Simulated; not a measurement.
Runs of the program on ZnSiP2. The structure is tetragonal, space group I-42d (No. 122). Conventional cell: a = 5.373 Å, b = 5.373 Å, c = 10.460 Å, α = 90.00°, β = 90.00°, γ = 90.00°. Around Zn (site symmetry -4) lie 4 P at 2.36 Å. P (site symmetry 2) has 2 Si at 2.25 Å and 2 Zn at 2.36 Å as nearest neighbours. Around Si (site symmetry -4) lie 4 P at 2.25 Å. The cell is a database's computed one.

| task | level | cell | k mesh | cutoff (eV) | smearing | level | run kind | N empty bands | ecut chi | band energy target | gap on the mesh (eV) | pressure (GPa) | largest force (eV/Å) |
| --- | --- | --- | --- | --- | --- | --- | --- | --- | --- | --- | --- | --- | --- |
| band structure | HSE06 | as given | 6 × 6 × 6 | 420 | fixed | hse06 | scf | - | - | - | (c) | - | 0.15 |
| band structure | LDA | as given | 6 × 6 × 6 | 420 | fixed | lda | scf | - | - | - | 1.19 | -2.8 | 0.22 |
| band structure | r2SCAN | as given | 6 × 6 × 6 | 500 | fixed | r2scan | scf | - | - | - | 1.56 | 0.2 | (b) |
| band structure | PBE0 | as given | 6 × 6 × 6 | 420 | fixed | pbe0 | scf | - | - | - | 2.65 | - | 0.15 |
| band structure | PBE | as given | 5 × 5 × 5 | 420 | fermi-dirac 0.05 eV | - | - | - | - | - | 1.31 | (a) | 0.05 |
| band structure | LDA | as given | 5 × 5 × 5 | 420 | fermi-dirac 0.05 eV | - | - | - | - | - | 1.19 | -2.8 | 0.22 |

Alike in all rows: potentials or basis built-in PAW; no spin polarisation.

Q: Estimate the missing entries.

A: (a) 2.2; (b) 0.04; (c) 1.99.

Caveats: the PAW data sets come from PBE, with cores solved anew for the run's functional, which leaves a small shift of forces and pressure (some runs).

A k mesh can miss the band edges.

Not every run made on this cell is shown here.

Wall time of the runs with 8 atoms in the input: LDA band structure (2 runs), 7.9 to 16 s each on 2 to 4 threads; r2SCAN band structure, 15 s on 2 threads; PBE band structure, 16 s on 4 threads; PBE0 band structure, 2.2 min on one NVIDIA H100 GPU, with 2 threads; HSE06 band structure, 2.3 min on one NVIDIA H100 GPU, with 2 threads. They ran on 2 to 4 threads of AMD EPYC 7R13 (Zen 3) or Arm Neoverse V1, plus one NVIDIA H100 GPU for 2 of the runs. This isn't a like-for-like benchmark. The hosts were shared, so the times are rough. The program was a development build.
